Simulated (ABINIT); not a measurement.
Crystal: GaP.

```xyz
4
Lattice="3.8417 0.0000 0.0000 -1.9209 3.3270 0.0000 0.0000 0.0000 6.3329" Properties=species:S:1:pos:R:3 pbc="T T T"
Ga    0.0000    2.2180    0.0003
Ga    1.9209    1.1090    3.1668
P     0.0000    2.2180    2.3682
P     1.9209    1.1090    5.5346
```

Measurements of this composition are mostly on another form, of space group No. 216.

Base run:

- Program: ABINIT 10.8.3 (patched build)
- Functional: RPBE
- Potentials or basis: JTH PAW PBE v2.0
- Cutoff: 544 eV
- k mesh: 8 × 8 × 4
- Occupations: fermi-dirac, width 0.05 eV
- Spin: no spin polarisation

Its results: band gap on the k mesh 1.46 eV, direct; pressure 4.6 GPa.

Q: After a change of settings the same cell gave: band gap on the k mesh 1.26 eV, direct; pressure -0.5 GPa. Which change was it?
A. functional from RPBE to LDA; potentials or basis from JTH PAW PBE v2.0 to JTH PAW LDA v2.0
B. functional from RPBE to HCTH407
C. functional from RPBE to WC

A: C.

WC binds more tightly than RPBE, so the same cell stands under less pressure.

Caveats: the PAW data sets were made with another functional, which shifts forces and pressure a little.

Runs at the PBE level aren't shown here.

Run times: 7 timed runs behind this (inputs of 4 atoms) took 19 to 90 s of wall time each (median 69 s), on one thread of AMD EPYC 9R14 (Zen 4). Among them: LDA band structure, 69 s; RPBE band structure, 72 s; WC band structure, 72 s; HCTH407 band structure, 90 s. This isn't a like-for-like benchmark. The hosts were shared, so the times are rough.
